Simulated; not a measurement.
NaRhO2, relaxation

Input:

```yaml
crystal:
  lattice:
    - [3.078834, 0.0, 0.0]
    - [-1.539417, 2.666351, 0.0]
    - [0.0, -1.777564, 5.145304]
  atoms:
    - { symbol: Na, position: [0.0, 0.0, 0.0] }
    - { symbol: O, position: [0.234, 0.468, 0.702] }
    - { symbol: O, position: [0.766, 0.532, 0.298] }
    - { symbol: Rh, position: [0.5, 0.0, 0.5], spin: 1, spin_axis: [0.0, -0.32654, 0.94518] }
  symmetry: { tolerance: 0.0003 }
kpoints:
  mp_grid: { grid: [7, 7, 7], shift: [0, 0, 0] }
magnetization:
  noncollinear: true
  spin_orbit: true
scf:
  occupations: { method: fermi_dirac }
  lower_state_search: "off"
hamiltonian:
  pseudopotentials: { kind: paw_fr }
  xc: lda
basis:
  ecutwfc: 420
  fft_grid_basis: typed
relax:
  max_steps: 40
  cell: { p_target: 0.0 }
  f_tol: 0.03
output:
  forces: true
  stress: true
  eigenvalues: true
  bader: true
  populations: true
  elf: true
  write_potential: true
  volumetric_format: npy
  dos:
    e_range: [-12, 8]
    de: 0.05
    projected: { site_lists: { Na: [Na], O: [O], Rh: [Rh] } }
    method: { smearing: { sigma: 0.1, scheme: gaussian } }
checkpoint:
  read: saved_state
```

Launch command:

```bash
dft run input.yaml --threads 2 --pin off --max-ram 3584MiB --backend cpu --events-out ev --progress --plain --runs-dir out
```

Origin of the cell: a database entry, scaled a little.

The smearing width isn't typed, so it takes its default of 0.1 eV.

The saved state is a converged single point of the same cell.

Steps («new basis» is an SCF on plane waves selected anew at the same cell):

| step | ΔF (meV/atom) | max force component (eV/Å) | P (GPa) | volume (Å³) | SCF iterations | step was |
| --- | --- | --- | --- | --- | --- | --- |
| 1 | 0.0 | 0.425 | -4.69 | 42.24 | 14 | accepted |
| 2 | -8.8 | 0.110 | -1.61 | 41.54 | 9 | accepted |
| 3 | -9.9 | 0.012 | 0.14 | 41.17 | 8 | accepted |
| 4 | -9.9 | 0.000 | -0.02 | 41.19 | 7 | accepted |
| 5 | -8.8 | 0.001 | -0.18 | 41.19 | 6 | new basis |
| 6 | -8.9 | 0.002 | -0.01 | 41.12 | 7 | accepted |
| 7 | -8.9 | 0.002 | -0.01 | 41.12 | 4 | new basis |

Step 1, with forces in eV/Å:

```xyz
4
Lattice="3.079 0.000 0.000 -1.539 2.666 0.000 0.000 -1.778 5.145" Properties=species:S:1:pos:R:3:forces:R:3 pbc="T T T" step=1
Na    0.000    0.000    0.000    0.000    0.000    0.000
O     0.000    0.000    3.612    0.000    0.000   -0.425
O     1.539    0.889    1.533    0.000    0.000    0.425
Rh    1.539   -0.889    2.573    0.000    0.000    0.000
```

Step 2, with forces in eV/Å:

```xyz
4
Lattice="3.092 0.000 0.000 -1.546 2.677 0.000 0.000 -1.785 5.019" Properties=species:S:1:pos:R:3:forces:R:3 pbc="T T T" step=2
Na    0.000    0.000    0.000    0.000    0.000    0.000
O     0.000    0.000    3.510    0.000    0.000   -0.110
O     1.546    0.892    1.509    0.000    0.000    0.110
Rh    1.546   -0.892    2.510    0.000    0.000    0.000
```

Step 3, with forces in eV/Å:

```xyz
4
Lattice="3.090 0.000 0.000 -1.545 2.676 0.000 0.000 -1.784 4.981" Properties=species:S:1:pos:R:3:forces:R:3 pbc="T T T" step=3
Na    0.000    0.000    0.000    0.000    0.000    0.000
O     0.000    0.000    3.480    0.000    0.000    0.012
O     1.545    0.892    1.501    0.000    0.000   -0.012
Rh    1.545   -0.892    2.490    0.000    0.000    0.000
```

Step 5, with forces in eV/Å:

```xyz
4
Lattice="3.091 0.000 0.000 -1.545 2.677 0.000 0.000 -1.785 4.978" Properties=species:S:1:pos:R:3:forces:R:3 pbc="T T T" step=5
Na    0.000    0.000    0.000    0.000    0.000    0.000
O     0.000    0.000    3.479    0.000    0.000    0.001
O     1.545    0.892    1.500    0.000    0.000   -0.001
Rh    1.545   -0.892    2.489    0.000    0.000    0.000
```

Step 7, with forces in eV/Å:

```xyz
4
Lattice="3.091 0.000 0.000 -1.546 2.677 0.000 0.000 -1.785 4.968" Properties=species:S:1:pos:R:3:forces:R:3 pbc="T T T" step=7
Na    0.000    0.000    0.000    0.000    0.000    0.000
O     0.000    0.000    3.472    0.000    0.000    0.002
O     1.546    0.892    1.496    0.000    0.000   -0.002
Rh    1.546   -0.892    2.484    0.000    0.000    0.000
```

- Free energy lowered by: 8.9 meV/atom
- Volume change: -2.65 %
- Final pressure: -0.01 GPa
- Relaxation steps listed: 7

Caveats: a starting moment was lost; the relaxation held the start's symmetry, so the end may be a saddle point.

The run took 110 s on 2 threads of AMD EPYC 9R45 96-Core Processor (Zen 5) (shared host), peak memory 0.71 GiB, from a saved density.
